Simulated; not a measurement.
Theory: DFT PBE, scalar-relativistic, plane waves, PAW, and for the lanthanide a 4f-in-core norm-conserving potential. All cells share a 770 eV cutoff and Γ-centred k meshes spaced about 0.3 Å⁻¹ or finer (0.25 for metals, 2π included). No spin polarisation. Cell and atoms relax within the symmetry of the start, first on a coarse mesh.

One candidate of a structure search for RbErSe2 was built on the sites of a database cell of LiVSe2 (P-3m1), with a guessed size:

```xyz
4
Lattice="4.0604 0.0000 0.0000 -2.0302 3.5164 0.0000 0.0000 0.0000 7.4208" Properties=species:S:1:pos:R:3 pbc="T T T"
Rb    0.0000    0.0000    3.7104
Er    0.0000    0.0000    0.0000
Se    0.0000    2.3443    1.7310
Se    2.0302    1.1721    5.6897
```

**Question.** Where does the relaxation end?

**Answer.** It goes from P-3m1 at 26.5 Å³/atom to P-3m1 at 30.9 Å³/atom. Conventional cell: a = 4.181 Å, c = 8.171 Å. Rb has 6 Se at 3.49 Å, 2 Er at 4.09 Å and 6 Rb at 4.18 Å; Er is surrounded by 6 Se at 2.88 Å and 2 Rb at 4.09 Å; around Se lie 3 Er at 2.88 Å and 3 Rb at 3.49 Å.

```cif
data_structure
_symmetry_space_group_name_H-M 'P-3m1'
_symmetry_Int_Tables_number 164
_cell_length_a 4.1806
_cell_length_b 4.1806
_cell_length_c 8.1715
_cell_angle_alpha 90.000
_cell_angle_beta 90.000
_cell_angle_gamma 120.000
_cell_volume 123.68
loop_
_atom_site_label
_atom_site_type_symbol
_atom_site_symmetry_multiplicity
_atom_site_Wyckoff_symbol
_atom_site_fract_x
_atom_site_fract_y
_atom_site_fract_z
_atom_site_occupancy
Rb1 Rb 1 b 0.00000 0.00000 0.50000 1
Er1 Er 1 a 0.00000 0.00000 0.00000 1
Se1 Se 2 d 0.33333 0.66667 0.19219 1
```

**Question.** How far does this end lie above the lowest RbErSe2 cell of the search, and what is that cell?

**Answer.** It lies 30 meV/atom above the lowest cell, into which a measured cell (COD) also relaxes. Space group R-3m (No. 166), trigonal, a = 4.206 Å, c = 23.940 Å. Rb has 6 Se at 3.44 Å; around Er lie 6 Se at 2.88 Å; Se is surrounded by 3 Er at 2.88 Å and 3 Rb at 3.44 Å. Counting Se atoms around Er and Rb (those within 1.25 times the shortest such distance or 1.15 times the sum of covalent radii, 1.27 where that leaves under three), the guess's end and the lowest cell both have Rb 6, Er 6. The lowest cell has 30.6 Å³/atom and a gap of 1.99 eV on its mesh, against a gap of 2.06 eV for the guess's end.

Kohn–Sham gaps at this level usually fall short of measured ones. The guess's end is held by its symmetry and can be a saddle point. Forms with larger cells weren't tried and may lie lower. Some types were kept out of the candidates beforehand, so the set may lack a known form.

The lanthanide is trivalent by construction, without f bands, f moments or other valences.

Cost: 5 of the runs behind this (PBE cell relaxation; inputs of 4 atoms) took 22 s to 7.6 min of wall time each (median 83 s), on one thread of Arm Neoverse V1. Launch command: `dft run input.yaml --threads 1 --pin off --max-ram 2816MiB --backend cpu --events-out ev --progress --plain --runs-dir out`. The hosts were shared, and the program was a development build.
